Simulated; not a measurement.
# Sr2NCl: an axial (c/a) deformation path

The task here is to estimate one member of a computed series from the others.

Method: DFT LDA, scalar-relativistic, plane waves, PAW.

### The starting structure

The structure is trigonal, space group R-3m (No. 166). The conventional cell has a = 3.889 Å, b = 3.889 Å, c = 20.898 Å, α = 90.00°, β = 90.00°, γ = 120.00°. Sr (site symmetry 3m) has 3 N at 2.61 Å and 3 Cl at 3.10 Å in its first shell of neighbours. N (site symmetry -3m) has 6 Sr at 2.61 Å in its first shell of neighbours. Cl (site symmetry -3m) is surrounded by 6 Sr at 3.10 Å.

As a file:

```
Sr N Cl
1.0
     1.94430    1.12254    6.96590
    -1.94430    1.12254    6.96590
     0.00000   -2.24508    6.96590
Sr N Cl
2 1 1
Direct
  0.23080 0.23080 0.23080
  0.76920 0.76920 0.76920
  0.50000 0.50000 0.50000
  0.00000 0.00000 0.00000
```

The cell is taken as given, not relaxed at this level.

The first run:

input.yaml reads:

```yaml
crystal:
  lattice:
    - [1.9442986176, 1.1225413302, 6.9659]
    - [-1.9442986176, 1.1225413302, 6.9659]
    - [0.0, -2.2450826605, 6.9659]
  atoms:
    - { symbol: Sr, position: [0.2308, 0.2308, 0.2308] }
    - { symbol: Sr, position: [0.7692, 0.7692, 0.7692] }
    - { symbol: "N", position: [0.5, 0.5, 0.5] }
    - { symbol: Cl, position: [0.0, 0.0, 0.0] }
basis:
  ecutwfc: 420
kpoints:
  mp_grid: { grid: [12, 12, 12] }
hamiltonian:
  xc: lda
scf:
  occupations: { method: gaussian, width: 0.05 }
output:
  forces: true
  stress: true
  eigenvalues: true
```

The run is started by

```bash
$ dft run input.yaml --threads 1 --pin off --max-ram 2560MiB --backend cpu --events-out ev --progress --plain --runs-dir out
```

Steps of the session up to this table: The undisturbed cell; Point ρ = 0.850; At ρ = 1.200; Point ρ = 0.920; At ρ = 1.100; At ρ = 0.960; ρ = 1.050; At ρ = 0.800; At ρ = 1.300.

One of the session's tables, all rows but one given; the rest of the session is left out.

It belongs to the step «The scan collected». 

| ρ | ΔE (meV/atom) | pressure (GPa) | gap on the mesh (eV) |
| --- | --- | --- | --- |
| 0.800 | 144.4 | -4.2 | 1.30 |
| 0.850 | 84.3 | -3.8 | 1.42 |
| 0.920 | 26.3 | -3.5 | 1.58 |
| 0.960 | 7.7 | -3.4 | 1.67 |
| 1.000 | 0.0 | -3.4 | 1.73 |
| 1.050 | 5.7 | -3.5 | 1.70 |
| 1.100 | 28.3 | -3.7 | 1.59 |
| 1.200 | ? | ? | ? |
| 1.300 | 279.6 | -4.6 | 0.38 |

Estimate the missing values for ρ = 1.200.

Worked estimate for «ΔE (meV/atom)». A straight line through the neighbours (1.100, 28.3) and (1.300, 279.6) gives 28.3 + (279.6 − 28.3) × (1.200 − 1.100) / (1.300 − 1.100) = 153.9; a parabola fitted to 3 rows on both sides gives 121.8.

The run gave: ΔE (meV/atom): 122.8; pressure (GPa): -4.2; gap on the mesh (eV): 1.05. In «ΔE (meV/atom)» the line misses by +31.1 and the parabola by -1.0.

Run times: 9 of the runs behind this (LDA single point; inputs of 4 atoms) took 20 to 30 s of wall time each (median 20 s), on one thread of Arm Neoverse V1. The hosts were shared with other jobs. The program was a development build.
